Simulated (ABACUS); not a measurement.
# Sr2HN (R-3m) in ABACUS: reference runs

How does Sr2HN come out in PBE? The cell is run as given and disturbed.

All numbers are computed with ABACUS 3.10.1; they aren't measurements. Logs are shortened: lines on timing, memory, paths and dates and some standing lists are left out, and cuts for length are marked.

## 1. The structure

It takes space group R-3m (No. 166, trigonal). The conventional cell has a = 3.813 Å, b = 3.813 Å, c = 18.907 Å, α = 90.00°, β = 90.00°, γ = 120.00°. Around Sr (site symmetry 3m) lie 3 N at 2.59 Å and 3 H at 2.84 Å. N (site symmetry -3m) has 6 Sr at 2.59 Å as nearest neighbours. H (site symmetry -3m) is surrounded by 6 Sr at 2.84 Å.

The cell comes from a database or a generator and needn't be the stable form of this composition.

## 2. Single point, PBE

Input file INPUT:

```
INPUT_PARAMETERS
suffix              Sr2HN
calculation         scf
basis_type          pw
pseudo_dir          ./
symmetry            1
dft_functional      pbe
ecutwfc             84
pseudo_rcut         10
nspin               1
nbands              17
ks_solver           dav
smearing_method     fd
smearing_sigma      0.00367493
scf_thr             1e-08
scf_nmax            100
mixing_type         broyden
mixing_beta         0.7
cal_force           1
cal_stress          1
kpar                4
```

Input file STRU:

```
ATOMIC_SPECIES
Sr 87.6200 Sr.upf
N 14.0070 N.upf
H 1.0080 H.upf

LATTICE_CONSTANT
1.8897261246

LATTICE_VECTORS
1.9067488437 1.1008619582 6.3022610000
-1.9067488437 1.1008619582 6.3022610000
0.0000000000 -2.2017239164 6.3022610000

ATOMIC_POSITIONS
Direct

Sr
0.0
2
0.2387441200 0.2387441200 0.2387441200 1 1 1
0.7612558800 0.7612558800 0.7612558800 1 1 1

N
0.0
1
0.5000000000 0.5000000000 0.5000000000 1 1 1

H
0.0
1
0.0000000000 0.0000000000 0.0000000000 1 1 1
```

Input file KPT:

```
K_POINTS
0
Gamma
8 8 8 0 0 0
```

Potentials or basis: PseudoDojo NC SR 0.4.1 PBE standard, plane waves.

Command:

```bash
OMP_NUM_THREADS=1 mpirun -np 4 abacus > log
```

running log:

```text
ABACUS v3.10.1

               Atomic-orbital Based Ab-initio Computation at UStc

 ------------------------------------------------------------------------------------

 READING GENERAL INFORMATION
                           global_out_dir = OUT.Sr2HN/
                           global_in_card = INPUT
                               pseudo_dir = ./
                              orbital_dir =
                                    DSIZE = 4
                                    GSIZE = 1

 READING UNITCELL INFORMATION
                                    ntype = 3
                  lattice constant (Bohr) = 1.88973
              lattice constant (Angstrom) = 1

 READING ATOM TYPE 1
                               atom label = Sr
                      L=0, number of zeta = 1
                      L=1, number of zeta = 1
                      L=2, number of zeta = 1
             number of atom for this type = 2

 READING ATOM TYPE 2
                               atom label = N
                      L=0, number of zeta = 1
                      L=1, number of zeta = 1
                      L=2, number of zeta = 1
             number of atom for this type = 1

 READING ATOM TYPE 3
                               atom label = H
                      L=0, number of zeta = 1
                      L=1, number of zeta = 1
                      L=2, number of zeta = 1
             number of atom for this type = 1

                        TOTAL ATOM NUMBER = 4
DIRECT COORDINATES
    atom                   x                   y                   z     mag                  vx                  vy                  vz
taud_Sr1            0.2387441200        0.2387441200        0.2387441200  0.0000        0.0000000000        0.0000000000        0.0000000000
taud_Sr2            0.7612558800        0.7612558800        0.7612558800  0.0000        0.0000000000        0.0000000000        0.0000000000
taud_N1            0.5000000000        0.5000000000        0.5000000000  0.0000        0.0000000000        0.0000000000        0.0000000000
taud_H1            0.0000000000        0.0000000000        0.0000000000  0.0000        0.0000000000        0.0000000000        0.0000000000

                          Volume (Bohr^3) = 535.637
                             Volume (A^3) = 79.3731

 Lattice vectors: (Cartesian coordinate: in unit of a_0)
             +1.90675            +1.10086            +6.30226
             -1.90675            +1.10086            +6.30226
                   +0            -2.20172            +6.30226
 Reciprocal vectors: (Cartesian coordinate: in unit of 2 pi/a_0)
            +0.262226           +0.151397          +0.0528911
            -0.262226           +0.151397          +0.0528911
                   +0           -0.302793          +0.0528911
 The esolver type has been set to : ksdft_pw

                PAO radial cut off (Bohr) = 10

 Read in pseudopotential file is Sr.upf
                     pseudopotential type = NC
          exchange-correlation functional = PBE
                 nonlocal core correction = 1
                        valence electrons = 10
                                     lmax = 2
                           number of zeta = 3
                     number of projectors = 6
                           L of projector = 0
[... 5 lines left out ...]
                PAO radial cut off (Bohr) = 10

 Read in pseudopotential file is N.upf
                     pseudopotential type = NC
          exchange-correlation functional = PBE
                 nonlocal core correction = 1
                        valence electrons = 5
                                     lmax = 1
                           number of zeta = 2
                     number of projectors = 4
                           L of projector = 0
                           L of projector = 0
                           L of projector = 1
                           L of projector = 1
                PAO radial cut off (Bohr) = 10

 Read in pseudopotential file is H.upf
                     pseudopotential type = NC
          exchange-correlation functional = PBE
                 nonlocal core correction = 0
                        valence electrons = 1
                                     lmax = 1
                           number of zeta = 1
                     number of projectors = 3
                           L of projector = 0
                           L of projector = 0
                           L of projector = 1
     initial pseudo atomic orbital number = 15

 SETUP THE ELECTRONS NUMBER
            electron number of element Sr = 10
      total electron number of element Sr = 20
             electron number of element N = 5
       total electron number of element N = 5
             electron number of element H = 1
       total electron number of element H = 1
            AUTOSET number of electrons:  = 26
                           occupied bands = 13
                                   NBANDS = 17
                                   NLOCAL = 36

%%%%%%%%%%%%%%%%%%%%%%%%%%%%%%%%%%%%%%%%%%%%%%%%%%%%%%%%%%%%%%%%%%%%%%%%%%%%%%%%%%%%%%%%%%%%%%%%%%%%%%%%%%
 Warning: the number of valence electrons in pseudopotential > 2 for Sr: [Kr] 5s2
 Pseudopotentials with additional electrons can yield (more) accurate outcomes, but may be less efficient.
 If you're confident that your chosen pseudopotential is appropriate, you can safely ignore this warning.
%%%%%%%%%%%%%%%%%%%%%%%%%%%%%%%%%%%%%%%%%%%%%%%%%%%%%%%%%%%%%%%%%%%%%%%%%%%%%%%%%%%%%%%%%%%%%%%%%%%%%%%%%%

 SETUP THE PLANE WAVE BASIS
[... 45 lines left out ...]
                                    ibrav = 7
                                    IBRAV = 7
                                  BRAVAIS = TRIGONAL (RHOMBOEDRIC) CELL
                       LATTICE CONSTANT A = 6.67578
                               COS(ALPHA) = 0.83684
Original cell was already a primitive cell.
                        ROTATION MATRICES = 12
              PURE POINT GROUP OPERATIONS = 12
                   SPACE GROUP OPERATIONS = 12
                                       C2 = 3
                                       C3 = 2
                                       C4 = 0
                                       C6 = 0
                                       S1 = 3
                                       S3 = 0
                                       S4 = 0
                                       S6 = 2
                              POINT GROUP = D_3d
                                       C2 = 3
                                       C3 = 2
                                       C4 = 0
                                       C6 = 0
                                       S1 = 3
                                       S3 = 0
                                       S4 = 0
                                       S6 = 2
               POINT GROUP IN SPACE GROUP = D_3d

 SETUP K-POINTS
                                    nspin = 1
                   Input type of k points = Monkhorst-Pack(Gamma)
                                   nkstot = 512
                       right hand lattice = 1
(for reciprocal lattice: )
                             BRAVAIS TYPE = 7
                     BRAVAIS LATTICE NAME = 07. Rhombohedral (Trigonal) cell
                                    ibrav = 7
                       right hand lattice = 1
(for k-lattice: )
                             BRAVAIS TYPE = 7
                     BRAVAIS LATTICE NAME = 07. Rhombohedral (Trigonal) cell
                                    ibrav = 7
                       right hand lattice = 1
                        ROTATION MATRICES = 12
                               nkstot_ibz = 65
K-POINTS REDUCTION ACCORDING TO SYMMETRY
     IBZ    DIRECT_X    DIRECT_Y    DIRECT_Z  WEIGHT  ibz2bz
       1  0.00000000  0.00000000  0.00000000  0.0020       0
       2  0.12500000  0.00000000  0.00000000  0.0117       1
       3  0.25000000  0.00000000  0.00000000  0.0117       2
       4  0.37500000  0.00000000  0.00000000  0.0117       3
       5  0.50000000  0.00000000  0.00000000  0.0059       4
       6  0.12500000  0.12500000  0.00000000  0.0117       9
[... 22 lines left out ...]
      29  0.25000000  0.25000000  0.12500000  0.0117      82
      30  0.37500000  0.25000000  0.12500000  0.0234      83
[... 35 further k points ...]

                               nkstot now = 65
[... K-POINTS DIRECT COORDINATES: 65 rows ...]

           k-point number in this process = 17
       minimum distributed K point number = 16
[... stars of the k points ...]

[... K-POINTS CARTESIAN COORDINATES: 17 rows ...]

[... K-POINTS DIRECT COORDINATES: 17 rows ...]

 SETUP PLANE WAVES FOR WAVE FUNCTIONS
     energy cutoff for wavefunc (unit:Ry) = 84
              fft grid for wave functions = [ 75, 75, 75 ]
                    number of plane waves = 8329
                         number of sticks = 663

 PARALLEL PW FOR WAVE FUNCTIONS
     PROC   COLUMNS(POT)             PW
        1            663           8329
 --------------- sum -------------------
        1            663           8329

 SETUP NONLOCAL PSEUDOPOTENTIALS IN PLANE WAVE BASIS
 Sr non-local projectors:
 projector 1 L=0
 projector 2 L=0
 projector 3 L=1
 projector 4 L=1
 projector 5 L=2
 projector 6 L=2
 N non-local projectors:
 projector 1 L=0
 projector 2 L=0
 projector 3 L=1
 projector 4 L=1
 H non-local projectors:
 projector 1 L=0
 projector 2 L=0
 projector 3 L=1
      TOTAL NUMBER OF NONLOCAL PROJECTORS = 49

 Init Non-Local PseudoPotential table :
 Init Non-Local-Pseudopotential done.

                                     npwx = 7003

 Make real space PAO into reciprocal space.
       max mesh points in Pseudopotential = 1001
     dq(describe PAO in reciprocal space) = 0.01
                                    max q = 1104

 number of pseudo atomic orbitals for Sr is 3
WARNING: norm of atomic wavefunction # 3 of atomic type Sr is 0.997913, renormalized

 number of pseudo atomic orbitals for N is 2
WARNING: norm of atomic wavefunction # 2 of atomic type N is 0.999999, renormalized

 number of pseudo atomic orbitals for H is 1
WARNING: norm of atomic wavefunction # 1 of atomic type H is 0.999995, renormalized

 -------------------------------------------
 SELF-CONSISTENT
 -------------------------------------------

                                 init_chg = atomic

 PW ALGORITHM --------------- ION=   1  ELEC=   1--------------------------------

 Density error is 1.50019901665
                          Error Threshold = 0.01
----------------------------------------------------------
     Energy           Rydberg                 eV
----------------------------------------------------------
 E_KohnSham     -158.4046532332      -2155.2058736851
 E_Harris       -153.9007751742      -2093.9274689863
 E_Fermi        0.4536897893         6.1727662595
----------------------------------------------------------
[... 123 lines left out ...]
 Density error is 8.04898746539e-10
                          Error Threshold = 2.46155918908e-10
----------------------------------------------------------
     Energy           Rydberg                 eV
----------------------------------------------------------
 E_KohnSham     -159.0310552801      -2163.7285107629
 E_KS(sigma->0) -159.0310552800      -2163.7285107614
 E_Harris       -159.0311555257      -2163.7298746743
 E_band         -12.6234068821       -171.7502617691
 E_one_elec     -43.2981662188       -589.1017735274
 E_Hartree      31.6040868068        429.9956606598
 E_xc           -40.4165465291       -549.8953262778
 E_Ewald        -106.9204293388      -1454.7270716145
 E_entropy(-TS) -0.0000000002        -0.0000000029
 E_descf        0.0000000000         0.0000000000
 E_exx          0.0000000000         0.0000000000
 E_Fermi        0.5887156721         8.0098876418
----------------------------------------------------------

 charge density convergence is achieved
 final etot is -2163.7285108 eV
 EFERMI = 8.0098876418 eV

 STATE ENERGY(eV) AND OCCUPATIONS    NSPIN == 1
 1/17 kpoint (Cartesian) = 0.0000 0.0000 0.0000 (6995 pws)
       1       -26.7824     0.00390625
       2       -26.6822     0.00390625
       3       -9.45766     0.00390625
       4       -8.61125     0.00390625
       5       -8.61125     0.00390625
       6       -8.55729     0.00390625
[... 9 lines left out ...]
      16        11.7187    2.38338e-35
[... 82 lines left out ...]
       4       -8.72125      0.0234375
       5       -8.64199      0.0234375
       6       -8.60668      0.0234375
[... 9 lines left out ...]
      16        11.8392    1.28559e-35
      17        11.8910    4.55715e-36

[... levels at 11 further k points ...]

------------------------------------------------------------------------------------------
 TOTAL-FORCE (eV/Angstrom)
------------------------------------------------------------------------------------------
                       Sr1         0.0000000000         0.0000000000         0.0115704537
                       Sr2         0.0000000000         0.0000000000        -0.0115704537
                        N1         0.0000000000         0.0000000000         0.0000000000
                        H1         0.0000000000         0.0000000000         0.0000000000
------------------------------------------------------------------------------------------

----------------------------------------------------------------
 TOTAL-STRESS (KBAR)
----------------------------------------------------------------
         2.7078017435         0.0000000000         0.0000000000
        -0.0000000000         2.7078017435         0.0000000000
         0.0000000000        -0.0000000000         5.0147349362
----------------------------------------------------------------
 TOTAL-PRESSURE: 3.476779 KBAR

 --------------------------------------------
 !FINAL_ETOT_IS -2163.7285107628676997 eV
 --------------------------------------------
```

It took 100 s on 4 MPI ranks of AMD EPYC 7R43 (Zen 3), shared host; peak memory 0.88 GiB.

What came out:

```
Free energy            : -2163.7285 eV
Pressure               : 0.3 GPa
Largest force          : 0.012 eV/Å
Band gap on the k mesh : 1.82 eV, direct
```

Forces in eV/Å, atoms in the order of the input:
```
Sr   0.000  0.000  0.012
Sr   0.000  0.000 -0.012
N    0.000  0.000  0.000
H    0.000  0.000  0.000
```

Stress tensor (GPa, compression positive):
```
0.27 0.00 0.00
0.00 0.27 0.00
0.00 0.00 0.50
```

(Continued in part 2 of 2.)
